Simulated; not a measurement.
Molecular dynamics on a 2×2×2 supercell (16 atoms) of SbAs (R-3m), relaxed with r2SCAN. Forces come from PBEsol in a plane-wave code: a Nosé-Hoover thermostat at fixed volume, 200 K, steps of 1.5 fs. Computed, non-magnetic; the trajectory is short and the cell small, so nothing here is a converged average.

```yaml
crystal:
  lattice:
    - [4.086183006, 2.3591588584, 6.7666202043]
    - [-4.086183006, 2.3591588584, 6.7666202043]
    - [0.0, -4.7183177169, 6.7666202043]
  atoms:
    - { symbol: Sb, position: [0.25, 0.25, 0.25] }
    - { symbol: As, position: [0.0, 0.0, 0.0] }
    - { symbol: Sb, position: [0.25, 0.25, 0.75] }
    - { symbol: As, position: [0.0, 0.0, 0.5] }
    - { symbol: Sb, position: [0.25, 0.75, 0.25] }
    - { symbol: As, position: [0.0, 0.5, 0.0] }
    - { symbol: Sb, position: [0.25, 0.75, 0.75] }
    - { symbol: As, position: [0.0, 0.5, 0.5] }
    - { symbol: Sb, position: [0.75, 0.25, 0.25] }
    - { symbol: As, position: [0.5, 0.0, 0.0] }
    - { symbol: Sb, position: [0.75, 0.25, 0.75] }
    - { symbol: As, position: [0.5, 0.0, 0.5] }
    - { symbol: Sb, position: [0.75, 0.75, 0.25] }
    - { symbol: As, position: [0.5, 0.5, 0.0] }
    - { symbol: Sb, position: [0.75, 0.75, 0.75] }
    - { symbol: As, position: [0.5, 0.5, 0.5] }
kpoints:
  mp_grid: { grid: [2, 2, 2] }
hamiltonian:
  xc: pbesol
scf:
  occupations: { method: fermi_dirac, width: 0.02 }
md:
  ensemble: nvt_nose_hoover
  temperature: 200
  timestep: 1.5
  n_steps: 40
  initial_velocities: maxwell_boltzmann
  seed: 5346
```

Run as `dft run input.yaml --threads 4 --pin off --max-ram 3686MiB --backend cpu --events-out ev --progress --plain --runs-dir out`. It took 4 min on 4 threads of Arm Neoverse V1, with other jobs on the host, load about 1.1 per core; peak host memory 1.8 GiB.

```
step  t (fs)  T (K)  free energy F from step 0 (meV/atom)  kinetic energy (meV/atom)  largest force (eV/Å)
   0       0    200                                   0.0                       24.2                  0.00
   1     1.5    200                                   0.0                       24.2                  0.04
   2       3    199                                   0.1                       24.1                  0.07
   3     4.5    198                                   0.2                       24.0                  0.11
   4       6    197                                   0.4                       23.8                  0.15
   5     7.5    195                                   0.6                       23.6                  0.19
   6       9    193                                   0.9                       23.4                  0.22
   7    10.5    190                                   1.2                       23.0                  0.26
   8      12    187                                   1.5                       22.7                  0.29
   9    13.5    184                                   1.9                       22.3                  0.33
  10      15    181                                   2.4                       21.9                  0.36
  11    16.5    177                                   2.8                       21.4                  0.40
  12      18    173                                   3.3                       20.9                  0.43
  13    19.5    168                                   3.8                       20.4                  0.46
  14      21    164                                   4.4                       19.9                  0.49
  15    22.5    159                                   5.0                       19.3                  0.53
  16      24    155                                   5.5                       18.8                  0.56
  17    25.5    150                                   6.1                       18.2                  0.58
  18      27    145                                   6.7                       17.6                  0.61
  19    28.5    140                                   7.3                       17.0                  0.64
  20      30    136                                   7.9                       16.4                  0.67
  21    31.5    131                                   8.5                       15.9                  0.69
  22      33    126                                   9.1                       15.3                  0.72
  23    34.5    122                                   9.7                       14.7                  0.74
  24      36    117                                  10.2                       14.2                  0.76
  25    37.5    113                                  10.8                       13.7                  0.79
  26      39    109                                  11.3                       13.2                  0.81
  27    40.5    106                                  11.7                       12.8                  0.83
  28      42    102                                  12.1                       12.4                  0.85
  29    43.5    100                                  12.5                       12.1                  0.87
  30      45     97                                  12.9                       11.8                  0.89
  31    46.5     95                                  13.1                       11.5                  0.91
  32      48     94                                  13.4                       11.4                  0.92
  33    49.5     93                                  13.5                       11.2                  0.94
  34      51     93                                  13.6                       11.2                  0.96
  35    52.5     93                                  13.6                       11.3                  0.98
  36      54     94                                  13.5                       11.4                  0.99
  37    55.5     96                                  13.4                       11.6                  1.01
  38      57     98                                  13.1                       11.9                  1.02
  39    58.5    101                                  12.8                       12.3                  1.03
  40      60    105                                  12.4                       12.8                  1.04
```

The temperature starts at 200 K, is lowest at step 34 (93 K, 51 fs) and ends at 105 K. The thermostat hasn't had time to restore it. The atoms start on their lattice sites with kinetic energy alone, so much of it first passes into potential energy. By the last step the atoms have moved 0.11 Å in the root mean square, the drift of the whole cell taken out, 0.24 Å at most.

Positions (Å) and forces (eV/Å) at step 40:
```
Sb  -0.006  -0.091   5.145     0.040  -0.183  -0.441
As   0.050   0.053   0.015     0.126   0.409  -0.078
Sb  -0.013  -2.422   8.418    -0.276  -0.112  -0.276
As   0.036  -2.440   3.362     0.071   0.771   0.273
Sb  -2.054   1.183   8.403     0.171  -0.388   0.010
As  -1.947   1.171   3.426    -0.277   0.621   0.342
Sb  -2.053  -1.148  11.822    -0.081  -0.427   0.056
As  -2.102  -1.100   6.854    -0.213   0.166  -0.223
Sb   2.007   1.194   8.520     0.117  -0.077  -0.345
As   1.817   1.215   3.330     0.717   0.231   0.718
Sb   2.077  -1.247  11.787    -0.153  -0.290  -0.227
As   2.061  -1.060   6.893     0.166  -0.111  -0.263
Sb  -0.017   2.335  11.809    -0.015  -0.339  -0.127
As   0.065   2.441   6.773    -0.086  -0.089  -0.025
Sb   0.013  -0.041  15.188    -0.058  -0.325   0.167
As   0.094   0.107  10.121    -0.248   0.144   0.439
```
